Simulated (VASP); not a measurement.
Crystal: EuGe2.

```xyz
3
Lattice="4.3583 0.0000 0.0000 -2.1791 3.7744 0.0000 0.0000 0.0000 4.2906" Properties=species:S:1:pos:R:3 pbc="T T T"
Eu    0.0000    0.0000    0.0000
Ge    0.0000    2.5162    2.0778
Ge    2.1791    1.2581    2.2128
```

The cell comes from a database or a generator and needn't be the stable form of this composition.

Base run:

| Quantity | Value |
| --- | --- |
| Program | VASP 6.6.1 |
| Functional | r2SCAN |
| Potentials or basis | VASP PAW PBE potentials, release 64 (Eu, Ge_d) |
| Cutoff | 520 eV |
| k mesh | 5 × 5 × 5 |
| Occupations | tetrahedron |
| Spin | collinear spin, ferromagnetic start |
| Starting moments | [7.0, 0.0, 0.0] μB |

Its results: band gap on the k mesh none (metal or under the smearing width); pressure -0.8 GPa; net moment 6.95 μB per cell; site moments Eu +6.47; Ge -0.01 μB; largest force 0.090 eV/Å.

Question: The run is repeated on the same cell with these changes: hubbard terms from none to Eu f U = 6 eV. What comes out?

Answer: Band gap on the k mesh none (metal or under the smearing width); pressure 1.4 GPa; net moment 7.05 μB per cell; site moments Eu +6.64; Ge -0.02 μB; largest force 0.069 eV/Å.

Caveats: the PAW data sets were made with another functional, which shifts forces and pressure a little; spin-orbit coupling is left out, which moves the levels of the heavy elements; tetrahedron occupations give inexact forces and stress in metals; without U or exact exchange the f levels are misplaced, which can close gaps and shift moments and volumes (some runs).

Time and hardware: of two timed runs behind this (inputs of 3 atoms), the shorter took 3.9 min of wall time and the longer 4.5 min, on one MPI rank of Intel Xeon Platinum 8488C (Sapphire Rapids). Launch command: `mpirun -np 1 vasp_std > vasp.out`. The hosts were shared with other jobs.
